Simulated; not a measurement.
The system is TiPd.

```
Pd Ti
1.0
     3.18000    0.00000    0.00000
     0.00000    3.18000    0.00000
     0.00000    0.00000    3.18000
Pd Ti
1 1
Direct
  0.00000 0.00000 0.00000
  0.50000 0.50000 0.50000
```

Program: an electronic-structure code. Alike in all runs: potentials or basis built-in PAW; no spin polarisation; cell as given.

Q: Order these runs on this cell by their pressure, lowest first.
A. level RPBE+U; U Pd d U = 5 eV, Ti d U = 6 eV; k mesh 8 × 8 × 8; cutoff (eV) 420; smearing gaussian 0.01 eV; hubbard projectors ortho-atomic (the default); double counting fll (the default); mesh quality not flagged
B. level HSE03; k mesh 4 × 4 × 4; cutoff (eV) 420; smearing fermi-dirac 0.05 eV; points for each segment of the path 4; mesh quality coarse
C. level HF; k mesh 4 × 4 × 4; cutoff (eV) 420; smearing fermi-dirac 0.05 eV; mesh quality coarse
D. level r2SCAN0; k mesh 4 × 4 × 4; cutoff (eV) 500; smearing fermi-dirac 0.05 eV; mesh quality coarse
E. level r2SCAN50; k mesh 4 × 4 × 4; cutoff (eV) 500; smearing fermi-dirac 0.05 eV; mesh quality coarse

A: E (-8.6 GPa), D (-6.7 GPa), B (-4.0 GPa), C (4.1 GPa), A (14.8 GPa).

Caveats: some runs use coarse meshes; the PAW data sets come from PBE, with cores solved anew for the run's functional, which leaves a small shift of forces and pressure; the thresholds are loose for stress (some runs); U without spin polarisation on a metal has little footing (some runs); the U is typed as a test and isn't derived for this compound (some runs).

Runs at the PBE level aren't shown here.

Run times: 5 timed runs behind this (inputs of 2 atoms) needed 2.2 to 32 s of wall time each (median 13 s), on 2 threads of Intel Xeon Platinum 8488C (Sapphire Rapids). Of these: HF single point, 9.6 s; r2SCAN0 single point, 13 s; r2SCAN50 single point, 15 s; HSE03 band structure, 32 s. Each time covers all that its run computed. The hosts were shared, and the program was a development build.
